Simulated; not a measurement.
A plane-wave DFT run (scalar-relativistic PAW potentials unless the input names others): input and command.

```yaml
crystal:
  lattice:
    - [0.0, 4.0660142869, 4.2256600442]
    - [2.3651541768, 0.0, 4.2256600442]
    - [2.3651541768, 4.0660142869, 0.0]
  atoms:
    - { symbol: Ti, position: [0.75, 0.75, 0.75] }
    - { symbol: Ti, position: [0.5, 0.5, 0.5] }
    - { symbol: Si, position: [0.0871068452, 0.4128931548, 0.0871068452] }
    - { symbol: Si, position: [0.4128931548, 0.0871068452, 0.4128931548] }
    - { symbol: Si, position: [0.1628931548, 0.8371068452, 0.1628931548] }
    - { symbol: Si, position: [0.8371068452, 0.1628931548, 0.8371068452] }
basis:
  ecutwfc: 30
kpoints:
  mp_grid: { grid: [10, 10, 10] }
hamiltonian:
  xc: r2scan
scf:
  occupations: { method: gaussian, width: 0.1 }
  max_iter: 80
output:
  forces: true
  eigenvalues: true
  stress: true
```

```bash
dft run input.yaml --threads 2 --pin off --max-ram 5120MiB --backend cpu --events-out ev --progress --plain --runs-dir out
```

Abridged log:
```
Basis set: ecut = 30 eV, 35 PW (Γ), exchange–correlation on 48×36×36 points (64 copies of the dense FFT grid, shifted against one another)
Bands: 26, of which v1, the nominal top of the filled ones, is band 20 counted from 1 (19 counted from 0)
Symmetry: 8 space group operations
k-points: 171 of 1000
SCF iter   1: F=—  HF=-7116.171831 eV  |F-HF|=—  |Δ(HF+E_count)|=         —  Δρ=8.01e-1  dr2=6.17e2  dr2_τ=2.62e1  ethr=1.77e-3  ⟨swp⟩=1.0  Hψ=5175  notcnv=0
SCF iter   2: F=—  HF=-6611.749729 eV  |F-HF|=—  |Δ(HF+E_count)|=    5.04e2  Δρ=1.07e-1  dr2=2.25e1  dr2_τ=2.57e-2  ethr=1.77e-3  ⟨swp⟩=1.0  Hψ=5189  notcnv=0  defer=1
SCF iter   3: F=—  HF=-6598.606947 eV  |F-HF|=—  |Δ(HF+E_count)|=    1.31e1  Δρ=5.31e-2  dr2=4.21e0  dr2_τ=1.26e-3  ethr=1.77e-3  ⟨swp⟩=1.0  Hψ=5202  notcnv=0
SCF iter   4: F=—  HF=-6596.175499 eV  |F-HF|=—  |Δ(HF+E_count)|=    2.43e0  Δρ=5.37e-3  dr2=2.74e-2  dr2_τ=1.30e-4  ethr=1.77e-3  ⟨swp⟩=1.9  Hψ=6867  notcnv=0
SCF iter   5: F=—  HF=-6596.167992 eV  |F-HF|=—  |Δ(HF+E_count)|=   7.51e-3  Δρ=1.13e-3  dr2=1.75e-3  dr2_τ=2.35e-6  ethr=6.84e-5  ⟨swp⟩=1.0  Hψ=5073  notcnv=0
SCF iter   6: F=—  HF=-6596.167129 eV  |F-HF|=—  |Δ(HF+E_count)|=   8.63e-4  Δρ=1.92e-4  dr2=3.38e-5  dr2_τ=1.10e-7  ethr=4.37e-6  ⟨swp⟩=2.0  Hψ=5285  notcnv=0
SCF iter   7: F=—  HF=-6596.167111 eV  |F-HF|=—  |Δ(HF+E_count)|=   1.82e-5  Δρ=3.47e-5  dr2=9.69e-7  dr2_τ=4.32e-10  ethr=8.44e-8  ⟨swp⟩=1.4  Hψ=4483  notcnv=0
SCF iter   8: F=-6596.167110 eV  HF=-6596.167110 eV  |F-HF|=3.35e-9  |Δ(HF+E_count)|=   4.49e-7  Δρ=3.35e-6  dr2=7.49e-9  dr2_τ=2.05e-11  ethr=2.50e-10  ⟨swp⟩=3.0  Hψ=10965  notcnv=0
SCF 1 converged in 8 iterations: F = -6596.167110 eV  dr2 = 7.49e-9
SCF converged after 8 iterations
Free energy (F): -6596.167110 eV
Harris-Foulkes:  -6596.167110 eV  (|F-HF|=3.35e-9)
Internal energy: -6596.155257 eV  (E = F + TS)
E sigma→0 (E₀):  -6596.161183 eV
Entropy (-TS):   -0.011854 eV (-1.976 meV/atom)
Fermi energy:    22.306014 eV
--- Forces (eV/Å), atoms counted from 1 ---
  atom   1  Ti     0.00000000     0.00000000     0.00000000
  atom   2  Ti     0.00000000     0.00000000     0.00000000
  atom   3  Si     0.00000000     3.60530827     0.00000000
  atom   4  Si     0.00000000    -3.60530827     0.00000000
  atom   5  Si     0.00000000    -3.60530827     0.00000000
  atom   6  Si     0.00000000     3.60530827     0.00000000
--- Stress (GPa, compression-positive) ---
     -952.155349       0.000000       0.000000
        0.000000   -1010.262757       0.000000
        0.000000       0.000000    -889.100736
  P = ⅓ Tr σ = -950.5063 GPa (-9505.063 kbar)
```

Q: What should be changed?

A: The fault is a cutoff far too low (basis.ecutwfc: 500 → 30, the first being the value of the sound run). Setting it back cures it. The log, from which this was withheld above, says: «Warning: basis.ecutwfc = 30 eV is below the records' recommended 500 eV, and the density's cutoff is lower with it unless basis.ecutrho_ratio is high enough to keep the records' density cutoff: compare with a run at a higher cutoff» The run converged all the same, with an energy at zero smearing 162.0 eV/atom above the reference's, pressure -950.51 GPa, largest force 3.605 eV/Å, no gap on the mesh, so convergence alone doesn't show that an input is right. A reference run on usual settings, whose relaxation ended at this geometry, converged, and the end of its own relaxation has pressure 4.78 GPa, largest force 0.003 eV/Å, no gap on the mesh (its cell was held, or driven to that pressure on purpose).

The run took 1.3 s on 2 threads of Arm Neoverse V1, on a shared host, peak memory 0.28 GiB.